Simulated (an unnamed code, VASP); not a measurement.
This is a calculation of NaCl7 for the unnamed code.

input.yaml

```yaml
crystal:
  lattice:
    - [5.94494117, 0.0, 0.0]
    - [0.0, 5.94494117, 0.0]
    - [0.0, 0.0, 5.94494117]
  atoms:
    - { symbol: Cl, position: [0.82890273, 0.5, 0.0] }
    - { symbol: Cl, position: [0.17109727, 0.5, 0.0] }
    - { symbol: Cl, position: [0.5, 0.0, 0.82890273] }
    - { symbol: Cl, position: [0.5, 0.0, 0.17109727] }
    - { symbol: Cl, position: [0.0, 0.82890273, 0.5] }
    - { symbol: Cl, position: [0.0, 0.17109727, 0.5] }
    - { symbol: Cl, position: [0.5, 0.5, 0.5] }
    - { symbol: Na, position: [0.0, 0.0, 0.0] }
hamiltonian:
  xc: pbe
  pseudopotentials: { kind: paw }
kpoints:
  mp_grid: { grid: [5, 5, 5] }
scf:
  occupations: { method: gaussian, width: 0.02 }
output:
  forces: true
  stress: true
  eigenvalues: true
```

Potentials or basis: unnamed-code PAW.

The run is started by

```bash
$ dft run input.yaml --threads 4 --pin off --max-ram 11264MiB --backend cpu --events-out ev --progress --plain --runs-dir out
```

**Question.** Translate it to VASP 6.6.1. Potentials there: VASP PAW PBE potentials, release 54 (Cl, Na_pv).

**Answer.** As run (the cutoff follows the program's own potentials):

Contents of INCAR:

```
ALGO = Fast ; EDIFF = 1E-6
ENCUT = 520 ; GGA = PE
ISIF = 2 ; ISMEAR = 0
LASPH = T ; LCHARG = T
LELF = T ; LREAL = F
LVHAR = T ; LWAVE = F
NELM = 100 ; PREC = Accurate
SIGMA = 0.02
```

The input KPOINTS:

```
k-points
0
Gamma
  5 5 5
```

POSCAR

```
NaCl7
1.0
    5.9449411700      0.0000000000      0.0000000000
    0.0000000000      5.9449411700      0.0000000000
    0.0000000000      0.0000000000      5.9449411700
Cl Na
7 1
Direct
    0.8289027300      0.5000000000      0.0000000000
    0.1710972700      0.5000000000      0.0000000000
    0.5000000000      0.0000000000      0.8289027300
    0.5000000000      0.0000000000      0.1710972700
    0.0000000000      0.8289027300      0.5000000000
    0.0000000000      0.1710972700      0.5000000000
    0.5000000000      0.5000000000      0.5000000000
    0.0000000000      0.0000000000      0.0000000000
```

Potentials or basis: VASP PAW PBE potentials, release 54 (Cl, Na_pv).

The run is started by

```console
$ cat potpaw_PBE.54/Cl/POTCAR potpaw_PBE.54/Na_pv/POTCAR > POTCAR
$ mpirun -np 1 vasp_std > vasp.out
```

Both were run:

|  | VASP | unnamed code | unnamed code less VASP |
| --- | --- | --- | --- |
| gap on the k mesh at the Fermi level (eV) | 0.53 | 0.51 | -0.016 |
| least direct gap on the mesh (eV) | 0.65 | 0.63 | -0.015 |
| pressure (GPa) | 1.4 | 1.7 | +0.31 |
| rms of the force components (eV/Å) | 0.132 | 0.217 | +0.0845 |

Atom by atom the forces differ by 0.084 eV/Å (rms over components). The two sets of potentials don't hold the same shells in valence.

Caveats: an odd mesh through Γ misses points on the zone boundary, where band edges often lie (VASP); odd divisions of the mesh miss points on the zone boundary, where band edges often lie, so the gap on the mesh can be too wide (unnamed code). Expect the measured gap to be larger: semilocal functionals such as PBE lack the derivative discontinuity.

Time and hardware:

|  | unnamed code | VASP |
| --- | --- | --- |
| wall time | 2.2 s | not given |
| run on | 4 threads | 1 core |
| processor | Arm Neoverse V1 | Intel Xeon Platinum 8259CL (Skylake/Cascade Lake) |
| launch command | `dft run input.yaml --threads 4 --pin off --max-ram 11264MiB --backend cpu --events-out ev --progress --plain --runs-dir out` | `mpirun -np 1 vasp_std > vasp.out` |

Each run was timed once on a host shared with other jobs, which can slow it. A run may also have computed things that aren't shown. The unnamed code was a development build.
